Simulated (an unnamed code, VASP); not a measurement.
# TiTe2 in VASP and in the unnamed code

File INCAR:

```
SYSTEM = TiTe2
PREC = Accurate
ENCUT = 600
EDIFF = 1E-6
ISMEAR = 0
SIGMA = 0.1
LREAL = .False.
LASPH = .True.
NELM = 100
ALGO = Normal
ISIF = 4
LWAVE = .False.
LCHARG = .False.
GGA = PE
IVDW = 12
IBRION = 2
NSW = 50
EDIFFG = -0.01
```

KPOINTS

```
Automatic mesh
0
Gamma
  15 15 8
  0 0 0
```

POSCAR

```
TiTe2
1.0
    3.6266908964      0.0000000000      0.0000000000
   -1.8133454482      3.1408064479      0.0000000000
    0.0000000000      0.0000000000      6.2323397179
Ti Te
1 2
Direct
    0.0000000000      0.0000000000      0.0000000000
    0.6666666667      0.3333333333      0.2751955458
    0.3333333333      0.6666666667      0.7248044542
```

Input for the unnamed code:

```yaml
crystal:
  lattice:
    - [3.6266908968, 0.0, 0.0]
    - [-1.8133454484, 3.1408064483, 0.0]
    - [0.0, 0.0, 6.2323397279]
  atoms:
    - { symbol: Ti, position: [0.0, 0.0, 0.0] }
    - { symbol: Te, position: [0.6666666667, 0.3333333333, 0.2751955454] }
    - { symbol: Te, position: [0.3333333333, 0.6666666667, 0.7248044546] }
basis:
  ecutwfc: 420
kpoints:
  mp_grid: { grid: [15, 15, 8] }
hamiltonian:
  xc: pbe
  dispersion: d3bj
scf:
  occupations: { method: gaussian, width: 0.1 }
output:
  forces: true
  stress: true
  eigenvalues: true
  write_density: true
  write_potential: true
  elf: true
  volumetric_format: npy
relax:
  adjacent_minimum: "off"
  f_tol: 0.01
  max_steps: 30
  cell: { stress_tol: 0.1, fix: [volume] }
```

Alike in both runs: task relaxation of shape and atoms at fixed volume; functional PBE; dispersion D3(BJ); k mesh 15 × 15 × 8; occupations gaussian, width 0.1 eV; no spin polarisation.

|  | VASP | unnamed code |
| --- | --- | --- |
| version | VASP 6.6.1 | unnamed code |
| potentials or method | VASP PAW PBE potentials, release 64 (Ti_sv, Te) | scalar-relativistic, plane waves, PAW |
| plane-wave cutoff (eV) | 600 | 420 |
| valence electrons in the cell | 24 | 44 |

|  | VASP | unnamed code | unnamed code less VASP |
| --- | --- | --- | --- |
| gap on the k mesh at the Fermi level, each at its own relaxed structure (eV) | none | none | - |
| relaxed volume (Å³/atom) | 23.66 | 23.66 | 0.000 |
| relaxed cell length with the largest relative difference (Å) | 6.226 | 6.228 | +0.0024 |
| energy change over the relaxation (meV/atom) | -2 | -2 | +0.2 |

A gap of «none» marks a metal or a gap that the smearing closes. The two sets of potentials don't hold the same shells in valence.

Caveats: pairwise dispersion overbinds metals, which lowers pressure and volume. Spin-orbit coupling is left out, which matters for the levels of Te.

Cost of the runs:

|  | VASP | unnamed code |
| --- | --- | --- |
| wall time | not given | 99 s |
| run on | 1 core | 1 thread |
| processor | Intel Xeon 6975P-C (Granite Rapids) | Intel Xeon Platinum 8375C (Ice Lake) |
| launch command | `mpirun -np 1 vasp_std > vasp.out` | `dft run input.yaml --threads 1 --pin off --max-ram 2560MiB --backend cpu --events-out ev --progress --plain --runs-dir out` |

Each run was timed once on a shared host, so it is rough. The unnamed code's time covers its whole relaxation, of 4 steps. The unnamed code was a development build.
